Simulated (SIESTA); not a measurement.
Runs of SIESTA 5.4.2 on MgCd. The cell holds a slab with vacuum, 6 atoms: a = 3.314 Å, b = 3.314 Å, c = 24.589 Å, α = 90.00°, β = 90.00°, γ = 90.00°. 

```tsv
potentials or basis	gap on the mesh (eV)	largest force (eV/Å)
PseudoDojo 0.4 standard (PBE files), DZP (energy shift 0.003 Ry; two zetas on semicore shells)	none	0.36
PseudoDojo 0.4 standard (PBE files), SZP (energy shift 0.003 Ry)	none	0.48
PseudoDojo 0.4 standard (PBE files), DZDP (energy shift 0.003 Ry; two zetas on semicore shells)	none	0.30
PseudoDojo 0.4 standard (PBE files), TZP (energy shift 0.003 Ry; two zetas on semicore shells)	none	0.30
PseudoDojo 0.4 standard (PBE files), TZDP (energy shift 0.003 Ry; two zetas on semicore shells)	none	(a)
```

Alike in all rows: task band structure; level PBE; no spin polarisation; cell as given; k mesh 8 × 8 × 1; smearing fermi-dirac 0.05 eV; grid cutoff 800 Ry; energy shift 0.003 Ry.

Problem. Fill in the values left out.

Solution. (a) 0.24.

Caveats: the basis of atomic orbitals isn't converged, which shifts pressures, moduli and gaps.

A k mesh can miss the band edges, and the runs leave out spin-orbit coupling on Cd.

A gap of «none» marks a metal or a gap under the smearing width.

Timing: 5 timed runs behind this (PBE band structure; inputs of 6 atoms) took 64 s to 2.3 min of wall time each (median 1.8 min), on one thread of Arm Neoverse V1. Launch command of the longest: `siesta MgCd.fdf > MgCd.out 2>&1`. The hosts were shared with other jobs, which can slow a run.
